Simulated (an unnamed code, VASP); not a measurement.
**AgI: VASP beside the unnamed code**

```xyz
4
Lattice="4.4714 0.0000 0.0000 0.0000 4.4714 0.0000 0.0000 0.0000 6.6454" Properties=species:S:1:pos:R:3 pbc="T T T"
Ag    0.0000    0.0000    0.0000
Ag    2.2357    2.2357    0.0000
I     0.0000    2.2357    4.7499
I     2.2357    0.0000    1.8955
```

Alike in both runs: functional PBE; k mesh 2 × 2 × 1; no spin polarisation.

The unnamed code relaxed the structure, and its values are those at the end. VASP's run is a single point on that final structure, the one shown.

```csv
,VASP,unnamed code
version,VASP 6.6.1,unnamed code
potentials or method,"VASP PAW PBE potentials, release 64 (Ag, I)","scalar-relativistic, plane waves, PAW"
plane-wave cutoff (eV),520,420
occupations,"gaussian, width 0.272114 eV",gaussian
valence electrons in the cell,36,72
```

VASP gave:

| Property | Result |
| --- | --- |
| gap on the k mesh at the Fermi level (eV) | 1.39 |
| least direct gap on the mesh (eV) | 1.39 |
| pressure (GPa) | 0.7 |
| rms of the force components (eV/Å) | 0.005 |

**Question.** Estimate the unnamed code's values.

**Answer.** gap on the k mesh at the Fermi level (eV): 1.40; least direct gap on the mesh (eV): 1.40; pressure (GPa): 0.7; rms of the force components (eV/Å): 0.003.

The two sets of potentials don't hold the same shells in valence. The unnamed code warned: «stress_scf_threshold_loose».

Caveats: the k mesh is coarse (spacing up to 0.95 Å⁻¹), so the values aren't converged; spin-orbit coupling is left out, which moves the levels of the heavy elements; this functional lacks dispersion, which binds the layers, so the pressure and a relaxed spacing across them are unreliable. A hybrid or GW would open this gap; PBE tends to underestimate it.

Cost of the runs:

|  | VASP | unnamed code |
| --- | --- | --- |
| wall time | not given | 7 s |
| run on | 1 core | 1 thread |
| processor | Intel Xeon 6975P-C (Granite Rapids) | not recorded |
| launch command | `mpirun -np 1 vasp_std > vasp.out` | `dft run input.yaml --threads 1 --pin off --max-ram 1331MiB --backend cpu --events-out ev --progress --plain --runs-dir out` |

Each time is that of a single run on a host shared with other jobs, which can slow it. The unnamed code's time covers its whole relaxation, of 3 steps. The unnamed code was a development build. These times show the scale of the cost.
